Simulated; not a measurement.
**Two states of Fe3Pb4ClO8**

```
CELL_PARAMETERS angstrom
3.97068 0.00000 0.00000
0.00000 3.97068 0.00000
0.00000 0.00000 15.50792
ATOMIC_POSITIONS crystal
Pb 0.00000 0.00000 0.00000
Pb 0.00000 0.00000 0.23700
Pb 0.00000 0.00000 0.50100
Pb 0.00000 0.00000 0.74500
Fe 0.50000 0.50000 0.36300
Fe 0.50000 0.50000 0.61900
Fe 0.50000 0.50000 0.87000
O 0.50000 0.00000 0.33900
O 0.00000 0.50000 0.33900
O 0.50000 0.50000 0.47800
O 0.50000 0.00000 0.60700
O 0.00000 0.50000 0.60700
O 0.50000 0.50000 0.74700
O 0.50000 0.00000 0.91500
O 0.00000 0.50000 0.91500
Cl 0.50000 0.50000 0.12100
```

Level: LDA, with U_eff = 3.22 eV on Fe d (all-electron-ortho-atomic projectors); 420 eV; 6×6×2 Γ-centred mesh; fermi-dirac occupations (width 0.0337 eV); the program, fixed geometry.

State A: Fe5 up, Fe6 down, Fe7 up (collinear spin). State B: Fe5 up, Fe6 up, Fe7 down, O10 up (collinear spin).

Problem. Which state is lower, and how do they differ?

Solution. State A is lower by 12.4 meV an atom at zero smearing.

| state | free energy (meV/atom) | largest moment in a small sphere (μB) | net moment (μB/cell) | gap on mesh (eV) | pressure (GPa) | largest force (eV/Å) |
| --- | --- | --- | --- | --- | --- | --- |
| A | 0.0 | 3.74 | 4.70 | metal | -9.2 | 1.58 |
| B | 12.4 | 3.78 | 4.96 | metal | -8.9 | 1.59 |

Origin: a database entry at a rescaled volume. Caveats: another magnetic order, which this cell may not hold, can open a gap; atoms or cell far from equilibrium.

Run times: two timed runs behind this (inputs of 16 atoms) needed 2 min of wall time each, on 2 threads (processor not recorded). The program was a development build.
